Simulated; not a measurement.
The system is Al2O3.

```
CELL_PARAMETERS angstrom
2.39880 1.38495 4.46271
-2.39880 1.38495 4.46271
0.00000 -2.76990 4.46271
ATOMIC_POSITIONS crystal
Al 0.69320 0.69320 0.69320
Al 0.30680 0.30680 0.30680
Al 0.50000 0.50000 0.50000
Al 0.00000 0.00000 0.00000
O 0.10797 0.39604 0.72036
O 0.27964 0.89203 0.60396
O 0.60396 0.27964 0.89203
O 0.39604 0.72036 0.10797
O 0.72036 0.10797 0.39604
O 0.89203 0.60396 0.27964
```

Measurements of this composition are mostly on another form, of space group No. 167.

Base run:

- Program: an electronic-structure code
- Functional: LDA
- Potentials or basis: built-in PAW
- Cutoff: 420 eV
- Density cutoff: 1680 eV
- k mesh: 6 × 6 × 6
- Occupations: fixed
- Spin: no spin polarisation

Its results: band gap on the k mesh 5.98 eV, indirect (least direct gap 6.00 eV); pressure -3.9 GPa; largest force 0.070 eV/Å.

Question: After a change of settings the same cell gave: band gap on the k mesh 6.94 eV, indirect (least direct gap 6.95 eV); pressure 0.8 GPa; largest force 0.043 eV/Å. Which change was it?
A. functional from LDA to r2SCAN; cutoff from 420 eV to 500 eV; density cutoff from 1680 eV to 2000 eV; level from lda to r2scan
B. k mesh from 6 × 6 × 6 to 7 × 7 × 7; occupations from fixed to fermi-dirac, width 0.05 eV; potential files from those of the base run to others of the same set
C. k mesh from 6 × 6 × 6 to 5 × 5 × 5; occupations from fixed to fermi-dirac, width 0.05 eV; potential files from those of the base run to others of the same set

Answer: A.

Caveats: the PAW data sets come from PBE, with cores solved anew for the run's functional, which leaves a small shift of forces and pressure.

Not every run made on this cell is shown here.

Wall time of the runs with 10 atoms in the input: LDA band structure (3 runs), 2.6 to 5.3 s each on 2 to 4 threads; r2SCAN band structure, 6.7 s on 2 threads. They ran on various AMD EPYC and Arm Neoverse processors. Launch command of the longest: `dft run input.yaml --threads 2 --pin off --max-ram 20275MiB --backend cpu --events-out ev --progress --plain --runs-dir out`. This isn't a like-for-like benchmark. The hosts were shared, and the program was a development build.
